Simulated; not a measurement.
Density of states of Li3BrO (Pm-3m, a = 3.953 Å, b = 3.953 Å, c = 3.953 Å, α = 90.00°, β = 90.00°, γ = 90.00°), in states per eV and primitive cell, averaged over bins of 0.4 eV. Level of theory: DFT r2SCAN, scalar-relativistic, plane waves, PAW.

Plane waves to 500 eV, a k mesh through Γ of 6×6×6 on the computed 5-atom cell and Gaussian smearing (0.02 eV); no spin polarisation.

The cell is relaxed at this level. The states (both spins) are summed by tetrahedra on a 9×9×9 mesh at the self-consistent density. Energies are bin centres; the table starts no lower than −8 eV and ends at 6 eV, or lower where the solved bands end.

The gap is 5.17 eV at this level, with the zero inside it.

```tsv
E − E_F (eV)	total	Br 4p	O 2p	Li 2s	Br 4s
-6.65	3.45	2.76	0.27	0.35	0.00
-6.25	3.52	2.88	0.27	0.29	0.01
-5.85	2.40	2.00	0.20	0.13	0.02
-5.45	3.06	2.62	0.28	0.08	0.02
-5.05	2.26	2.07	0.13	0.02	0.01
-4.65	0.32	0.31	0.00	0.00	0.00
-4.25	0.00	0.00	0.00	0.00	0.00
-3.85	1.15	0.02	1.03	0.03	0.01
-3.45	6.35	0.38	5.51	0.22	0.02
-3.05	6.25	0.89	5.02	0.20	0.02
-2.65	1.26	0.19	1.01	0.04	0.00
-2.25	0.00	0.00	0.00	0.00	0.00
-1.85	0.00	0.00	0.00	0.00	0.00
-1.45	0.00	0.00	0.00	0.00	0.00
-1.05	0.00	0.00	0.00	0.00	0.00
-0.65	0.00	0.00	0.00	0.00	0.00
-0.25	0.00	0.00	0.00	0.00	0.00
0.15	0.00	0.00	0.00	0.00	0.00
0.55	0.00	0.00	0.00	0.00	0.00
0.95	0.00	0.00	0.00	0.00	0.00
1.35	0.00	0.00	0.00	0.00	0.00
1.75	0.00	0.00	0.00	0.00	0.00
2.15	0.00	0.00	0.00	0.00	0.00
2.55	0.01	0.00	0.00	0.00	0.00
2.95	0.31	0.00	0.01	0.06	0.01
3.35	0.94	0.02	0.03	0.28	0.07
3.75	1.83	0.04	0.08	0.58	0.13
4.15	1.45	0.02	0.05	0.53	0.06
4.55	2.51	0.04	0.05	1.04	0.04
4.95	2.04	0.05	0.03	0.85	0.02
5.35	1.91	0.04	0.03	0.47	0.02
5.75	3.75	0.04	0.08	0.77	0.01
```

The columns after the total are the main Löwdin projections on the occupied valence shells of the potentials; 2 others are left out. The rest of the total lies in those, in shells that are empty in the free atom, which aren't projected, and between the atoms.

Cost: 3 timed runs behind this needed 5.8 to 36 s of wall time each, on one thread (processor not recorded). Among them: r2SCAN single point, 36 s. The program was a development build.
